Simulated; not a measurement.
# Mo: work and stress of cleavage

These are results of DFT PBE, scalar-relativistic, plane waves, PAW, not measurements. Settings: plane waves to 420 eV, k-mesh 23×23×7 (Γ-centred), Gaussian smearing 0.15 eV. No spin polarisation. Energies are free energies at this smearing, counted from the undisturbed cell; pressure is positive in compression.

Zero of the scan (relaxed at this level; with this scan's settings it stands at 0.1 GPa):

```
Mo
1.0
    -1.58022    1.58022   -1.58022
    -1.58022   -1.58022    1.58022
     0.00000    6.32088    6.32088
Mo
4
Cartesian
  0.0000 5.5308 5.5308
  -1.5802 0.7901 0.7901
  0.0000 2.3703 2.3703
  -1.5802 3.9505 3.9505
```

The cut lies on the cell's a–b face, a (0 1 1) plane (indices in the standard cell, whose axes needn't be the Cartesian ones shown) of area 7.06 Å², between layers 2.23 Å apart. Vector c is lengthened by d along the normal with the atoms' Cartesian places fixed: one unrelaxed cut a cell. The traction is positive where the two halves pull on each other.

| d (Å) | energy (J/m²) | traction (GPa) |
| --- | --- | --- |
| -0.30 | 0.92 | -69.4 |
| -0.15 | 0.20 | -28.5 |
| 0.00 | 0.00 | 0.0 |
| 0.25 | 0.38 | 26.6 |
| 0.50 | 1.19 | 35.7 |
| 0.75 | 2.09 | 35.8 |
| 1.00 | 2.94 | 31.6 |
| 1.50 | 4.23 | 20.2 |
| 2.00 | 5.01 | 11.3 |
| 3.00 | 5.63 | 2.8 |
| 4.50 | 5.78 | 0.2 |
| 6.00 | 5.79 | 0.0 |

Q: What are the work of separation and the cleavage stress, and do they fit the universal binding curve?

A: The energy levels off near W ≈ 5.79 J/m² (the traction is down to 0.0 GPa), the energy of the two unrelaxed faces, 2.89 J/m² each on average. The largest sampled traction is 35.8 GPa at d = 0.75 Å, and a parabola through it and its two neighbours peaks at σ_max ≈ 36.3 GPa, d ≈ 0.63 Å. The curve E = W[1 − (1 + d/ℓ)exp(−d/ℓ)] peaks in traction at d = ℓ with σ_max = W/(eℓ); with 1 J/m² per Å = 10 GPa this W and σ_max give ℓ = 0.59 Å. A parabola through that curve at the same three d peaks at 0.58 Å, against 0.63 Å here, a fair fit. Real crystals break at far lower stress, because cracks concentrate it, and on the plane of lowest W, which needn't be this one.

The cut is rigid; relaxing the faces lowers these energies and usually the stresses.

In a metal these slopes depend on the k mesh and the smearing.

Cost: 12 runs of about 18 core-minutes in all, on Arm Neoverse V1 (shared hosts).